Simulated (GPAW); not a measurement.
# Ti2AlC (P6_3/mmc) in GPAW: band structure with r2SCAN

Aim: the band structure of Ti2AlC with r2SCAN.

Program: GPAW 26.7.0. These are calculated values, not measurements. Logs are shortened: lines on timing, memory, paths and dates and some standing lists are left out, and cuts for length are marked. The log counts tension as positive stress, the text compression.

## 1. The structure

Symmetry: P6_3/mmc, No. 194, hexagonal system. Conventional cell: a = 3.057 Å, b = 3.057 Å, c = 13.686 Å, α = 90.00°, β = 90.00°, γ = 120.00°. Ti (site symmetry 3m) is surrounded by 3 C at 2.11 Å. Around Al (site symmetry -6m2) lie 6 Ti at 2.88 Å and 6 Al at 3.06 Å. C (site symmetry -3m) has 6 Ti at 2.11 Å as nearest neighbours.

The cell comes from a database or a generator and needn't be the stable form of this composition.

## 2. Band structure, r2SCAN

File run.py:

```python
from ase import Atoms
from ase.dft.bandgap import bandgap
from ase.io import write
from ase.units import GPa
from gpaw import GPAW, PW

atoms = Atoms(['Ti', 'Ti', 'Ti', 'Ti', 'Al', 'Al', 'C', 'C'],
              cell=[[3.0574483753, 0.0, 0.0],
                    [-1.5287241877, 2.6478279638, 0.0],
                    [0.0, 0.0, 13.68598019]],
              scaled_positions=[[0.3333333333, 0.6666666667, 0.41598689],
                                [0.6666666667, 0.3333333333, 0.91598689],
                                [0.6666666667, 0.3333333333, 0.58401311],
                                [0.3333333333, 0.6666666667, 0.08401311],
                                [0.6666666667, 0.3333333333, 0.25],
                                [0.3333333333, 0.6666666667, 0.75],
                                [0.0, 0.0, 0.5],
                                [0.0, 0.0, 0.0]],
              pbc=True)

calc = GPAW(mode=PW(800),
            xc='MGGA_X_R2SCAN+MGGA_C_R2SCAN',
            kpts={'size': (7, 7, 2), 'gamma': True},
            occupations={'name': 'fermi-dirac', 'width': 0.05},
            nbands=57,
            convergence={'density': 1e-05, 'energy': 1e-05},
            maxiter=150,
            txt='gpaw.txt')
atoms.calc = calc
energy = atoms.get_potential_energy()
forces = atoms.get_forces()
stress = atoms.get_stress()
calc.write('gs.gpw')
write('result.traj', atoms)
print(f'Energy: {energy:.6f} eV')
print('Forces (eV/A):')
print(forces.round(4))
print('Stress (GPa):', (stress / GPa).round(3))
print('Fermi level:', round(calc.get_fermi_level(), 4), 'eV')
print(f'Gap: {bandgap(calc)[0]:.4f} eV, direct: {bandgap(calc, direct=True)[0]:.4f} eV')

path = atoms.cell.bandpath('GMKGALHA,LM,KH', npoints=60, eps=1e-4)
bs_calc = calc.fixed_density(kpts=path, symmetry='off', nbands=83,
                             convergence={'bands': 'CBM+6.0', 'eigenstates': 1e-6}, txt='bands.txt')
bs = bs_calc.band_structure()
bs.write('bs.json')
print(f'Gap on the path: {bandgap(bs_calc)[0]:.4f} eV')
```

Potentials or basis: GPAW PAW data sets (gpaw-data 1.2.1), pw.

Started as:

```
OMP_NUM_THREADS=1 python run.py
```

gpaw.txt:

```text
__  _  _
 | _ |_)|_||  |
 |__||  | ||/\| - 26.7.0

Input parameters:
  mode=PW(ecut=800.0),
  convergence={'density': 1e-05, 'energy': 1e-05},
  kpts=MonkhorstPack(size=(7, 7, 2), gamma=True),
  maxiter=150,
  nbands=57,
  occupations=Occupations(name='fermi-dirac', width=0.05),
  xc=XC(name='MGGA_X_R2SCAN+MGGA_C_R2SCAN')

Diagonalizing LCAO Hamiltonian
Converting LCAO to pw mode

            Ti

         Al

            Ti

       C Ti

            Al

         Ti

       C

Atoms  # Å, Bohr magnetons
|   | symbol |         x |        y |         z |    initial magnetic moments |
|---|--------|-----------|----------|-----------|-----------------------------|
| 0 |     Ti | -0.000000 | 1.765219 |  5.693188 | ( 0.0000,  0.0000,  0.0000) |
| 1 |     Ti |  1.528724 | 0.882609 | 12.536178 | ( 0.0000,  0.0000,  0.0000) |
| 2 |     Ti |  1.528724 | 0.882609 |  7.992792 | ( 0.0000,  0.0000,  0.0000) |
| 3 |     Ti | -0.000000 | 1.765219 |  1.149802 | ( 0.0000,  0.0000,  0.0000) |
| 4 |     Al |  1.528724 | 0.882609 |  3.421495 | ( 0.0000,  0.0000,  0.0000) |
| 5 |     Al | -0.000000 | 1.765219 | 10.264485 | ( 0.0000,  0.0000,  0.0000) |
| 6 |      C |  0.000000 | 0.000000 |  6.842990 | ( 0.0000,  0.0000,  0.0000) |
| 7 |      C |  0.000000 | 0.000000 |  0.000000 | ( 0.0000,  0.0000,  0.0000) |

Unit cell  # Å
| periodic |         x |        y |         z |   lengths |     angles |
|----------|-----------|----------|-----------|-----------|------------|
|      yes |  3.057448 | 0.000000 |  0.000000 |  3.057448 |  90.000000 |
|      yes | -1.528724 | 2.647828 |  0.000000 |  3.057448 |  90.000000 |
|      yes |  0.000000 | 0.000000 | 13.685980 | 13.685980 | 120.000000 |

Number of symmetries: 12
Symmetry operations  # r_c * U_cc + t_c -> r_c
|    | kind |            matrix            |
|----|------|------------------------------|
|  0 |  σ   |  1, 1, 0,  0,-1, 0,  0, 0, 1 |
|  1 |  S6  |  1, 1, 0, -1, 0, 0,  0, 0,-1 |
|  2 |  E   |  1, 0, 0,  0, 1, 0,  0, 0, 1 |
|  3 |  C2  |  1, 0, 0, -1,-1, 0,  0, 0,-1 |
|  4 |  C2  |  0, 1, 0,  1, 0, 0,  0, 0,-1 |
|  5 |  C3  |  0, 1, 0, -1,-1, 0,  0, 0, 1 |
|  6 |  S6  |  0,-1, 0,  1, 1, 0,  0, 0,-1 |
|  7 |  σ   |  0,-1, 0, -1, 0, 0,  0, 0, 1 |
|  8 |  σ   | -1, 0, 0,  1, 1, 0,  0, 0, 1 |
|  9 |  i   | -1, 0, 0,  0,-1, 0,  0, 0,-1 |
| 10 |  C3  | -1,-1, 0,  1, 0, 0,  0, 0, 1 |
| 11 |  C2  | -1,-1, 0,  0, 1, 0,  0, 0,-1 |

BZ-sampling:
  Number of BZ points: 98
  Number of IBZ points: 16

  Monkhorst-Pack size: [7, 7, 2]
  Monkhorst-Pack shift: [0.0, 0.0, 0.25]

K-points  # in reciprocal-cell coordinates
|     |                                coordinates |     weight |
|-----|--------------------------------------------|------------|
|   0 | (  0.00000000,   0.00000000,   0.00000000) | 0.01020408 |
|   1 | (  0.00000000,   0.00000000,   0.50000000) | 0.01020408 |
|   2 | (  0.14285714,   0.00000000,   0.00000000) | 0.06122449 |
|   3 | (  0.14285714,   0.00000000,   0.50000000) | 0.06122449 |
|   4 | (  0.28571429,  -0.14285714,   0.00000000) | 0.06122449 |
|   5 | (  0.28571429,  -0.14285714,   0.50000000) | 0.06122449 |
|   6 | (  0.28571429,   0.00000000,   0.00000000) | 0.06122449 |
|   7 | (  0.28571429,   0.00000000,   0.50000000) | 0.06122449 |
|   8 | (  0.42857143,  -0.14285714,   0.00000000) | 0.12244898 |
|   9 | (  0.42857143,  -0.14285714,   0.50000000) | 0.12244898 |
| ... |                                            |            |
|  15 | (  0.42857143,   0.42857143,   0.50000000) | 0.06122449 |

Plane wave coefficients: 5721
Cutoff: 800.0 eV

Spin-components: 1 (collinear spins)
Bands:           57
Projectors:      44
Spin-degeneracy: 2
Datatype:        complex128

Parallelization:
  kpt:    1
  domain: 1
  band:   1

Density:
  Valence electrons: 62.0
  Components: 1
  Grid points: [20 20 90]
  Charge: 0.0  # |e|

Potential:
  Grid points: [20 20 90]

species:
  Ti:
    name:    Titanium
    Z:       22.0
    valence: 12
    core:    10
    charge:  0.0  # [|e|]
    compensation charges:
      type: gauss
      rc: 0.38  # [Å]
      lmax: 2
    cutoffs:
      filter: 2.23  # [Å]
      core: 1.02  # [Å]
    projectors
    | kind |    occ | energy [eV] | rcut [Å] |
    |------|--------|-------------|----------|
    |   3s |  2.000 |     -62.623 |    1.270 |
    |   4s |  2.000 |      -4.466 |    1.270 |
    |   3p |  6.000 |     -38.862 |    1.058 |
    |   4p |  0.000 |      -1.466 |    1.058 |
    |   3d |  2.000 |      -4.258 |    1.058 |
    |    d |        |      22.953 |    1.058 |

    Using partial waves for Ti as LCAO basis

  Al:
    name:    Aluminium
    Z:       13.0
    valence: 3
    core:    10
    charge:  0.0  # [|e|]
    compensation charges:
      type: gauss
      rc: 0.34  # [Å]
      lmax: 2
    cutoffs:
      filter: 1.91  # [Å]
      core: 2.36  # [Å]
    projectors
    | kind |    occ | energy [eV] | rcut [Å] |
    |------|--------|-------------|----------|
    |   3s |  2.000 |      -7.753 |    1.085 |
    |   3p |  1.000 |      -2.712 |    1.085 |
    |    s |        |      19.459 |    1.085 |
    |    p |        |      24.499 |    1.085 |
    |    d |        |       0.000 |    1.085 |

    Using partial waves for Al as LCAO basis

  C:
    name:    Carbon
    Z:       6.0
    valence: 4
    core:    2
    charge:  0.0  # [|e|]
    compensation charges:
      type: gauss
      rc: 0.20  # [Å]
      lmax: 2
    cutoffs:
      filter: 1.14  # [Å]
      core: 1.14  # [Å]
    projectors
    | kind |    occ | energy [eV] | rcut [Å] |
    |------|--------|-------------|----------|
    |   2s |  2.000 |     -13.751 |    0.635 |
    |   2p |  2.000 |      -5.284 |    0.635 |
    |    s |        |      13.461 |    0.635 |
    |    p |        |      21.927 |    0.635 |
    |    d |        |       0.000 |    0.635 |

    Using partial waves for C as LCAO basis

Reference energy: -108158.159887  # eV

eigensolver:
  PPCG
  Converge bands: occupied
  niter=2

density mixing:
  MSR1-Mixer
  Pratt-step length: 0.05
  Maximum mixing coefficient: 0.75
  Old densities: 10
  SVD Regularization: 0.005
  Good broyden scale: 1.0
  Trust region scale: 1.0
  Backstep threshold: 4.0
  History deletion threshold: 6.0
  Fourier metric: weight=20.0, sigma=0.015

occupation numbers:
  Fermi-Dirac:
    width: 0.0500  # eV

poisson solver:
  ecut: 6400.0  # eV

xc functional:
  name: MGGA_X_R2SCAN+MGGA_C_R2SCAN with 2 nearest neighbor stencil

convergence criteria:
[... 6 lines left out ...]
|iter     | |      energy | eigst |  dens |
|---------|-|-------------|-------|-------|
|iter:   1| | -108.380653 | +0.42 |       |
|iter:   2| |  -89.458540 | -0.91 | -0.98 |
|iter:   3| |  -98.104947 | +0.22 | -1.00 |
|iter:   4| |  -86.853172 | -0.10 | -0.72 |
|iter:   5| |  -85.427074 | -1.07 | -1.29 |
|iter:   6| |  -85.196565 | -2.37 | -1.50 |
|iter:   7| |  -85.226190 | -1.94 | -1.68 |
|iter:   8| |  -85.202629 | -2.76 | -2.06 |
|iter:   9| |  -85.202758 | -3.51 | -2.60 |
|iter:  10| |  -85.202533c| -4.28 | -2.98 |
|iter:  11| |  -85.202592c| -5.53 | -3.49 |
|iter:  12| |  -85.202588c| -6.23 | -3.80 |
|iter:  13| |  -85.202580c| -7.18 | -4.37 |
|iter:  14| |  -85.202582c| -7.66c| -5.00c|

Converged in 14 steps
Energy contributions relative to reference atoms: (reference = -108158.159887)

Energy contributions:
  Kinetic:          47.703744
  Coulomb:         -47.373524
  Zero:             -0.472655
  External:          0.000000
  Xc:              -85.053066
  Entropy:          -0.014161
  Spinorbit:         0.000000
  ----------------------------
  Free energy:     -85.209662
  Extrapolated:    -85.202582

dipole moment: (-6.078979, -10.529100, -27.211181)  # |e|*Ang

Fermi level: 8.141
Eigenvalues  # (at kpt = [0.000, 0.000, 0.000])
| band index |      eig [eV] | occ [0-2] |
|------------|---------------|-----------|
|          0 |       -50.795 |     2.000 |
|        ... |               |           |
|         20 |         2.480 |     2.000 |
|         21 |         3.533 |     2.000 |
|         22 |         5.600 |     2.000 |
|         23 |         5.708 |     2.000 |
|         24 |         5.708 |     2.000 |
|         25 |         5.712 |     2.000 |
[... 8 lines left out ...]
|         34 |        10.052 |     0.000 |
|         35 |        10.053 |     0.000 |
|        ... |               |           |
|         56 |        21.728 |     0.000 |

No gap
No difference between direct/indirect transitions

Forces  # eV/Ang
|        x |        y |        z |
|----------|----------|----------|
| -0.00000 |  0.00000 |  0.06239 |  # Ti   0
|  0.00000 | -0.00000 |  0.06273 |  # Ti   1
|  0.00000 | -0.00000 | -0.06239 |  # Ti   2
| -0.00000 |  0.00000 | -0.06273 |  # Ti   3
|  0.00000 | -0.00000 |  0.00009 |  # Al   4
| -0.00000 |  0.00000 | -0.00009 |  # Al   5
|  0.00000 | -0.00000 |  0.00000 |  # C    6
|  0.00000 |  0.00000 |  0.00000 |  # C    7

Stress tensor  # eV/Ang^3
|        x |        y |         z |
|----------|----------|-----------|
| 0.000184 | 0.000000 |  0.000000 |
| 0.000000 | 0.000184 |  0.000000 |
| 0.000000 | 0.000000 | -0.001866 |

# Writing to gs.gpw (mode='')
```

It took 13 min on 1 thread of Arm Neoverse V2, shared host; peak memory 1.1 GiB.

Results:

```
Free energy             : -85.2097 eV
Pressure                : 0.1 GPa
Largest force           : 0.063 eV/Å
Band gap along the path : none (metal or under the smearing width)
```

Forces on the atoms (eV/Å):
```
Ti   0.000  0.000  0.062
Ti   0.000  0.000  0.063
Ti   0.000  0.000 -0.062
Ti   0.000  0.000 -0.063
Al   0.000  0.000  0.000
Al   0.000  0.000  0.000
C    0.000  0.000  0.000
C    0.000  0.000  0.000
```

Levels at the corners of the path, in eV from the Fermi level:
```tsv
point	band 28	band 29	band 30	band 31	band 32	band 33	band 34	band 35
Γ	-1.44	0.49	0.86	1.11	1.11	1.13	1.13	1.91
M	-2.29	-1.26	-1.21	-0.84	-0.82	1.79	2.30	2.33
K	-1.31	-1.27	-1.27	-0.84	-0.84	-0.10	0.97	2.16
Γ	-1.44	0.49	0.86	1.11	1.11	1.13	1.13	1.91
A	-1.96	0.70	0.70	1.12	1.12	1.12	1.12	1.94
L	-2.52	-1.23	-1.23	-0.82	-0.82	2.06	2.06	2.44
H	-1.69	-1.32	-1.32	-0.80	-0.80	0.43	0.43	1.99
A	-1.96	0.70	0.70	1.12	1.12	1.12	1.12	1.94
L	-2.52	-1.23	-1.23	-0.82	-0.82	2.06	2.06	2.44
M	-2.29	-1.26	-1.21	-0.84	-0.82	1.79	2.30	2.33
K	-1.31	-1.27	-1.27	-0.84	-0.84	-0.10	0.97	2.16
H	-1.69	-1.32	-1.32	-0.80	-0.80	0.43	0.43	1.99
```

Caveat: the PAW data sets were made with another functional, which shifts forces and pressure a little.
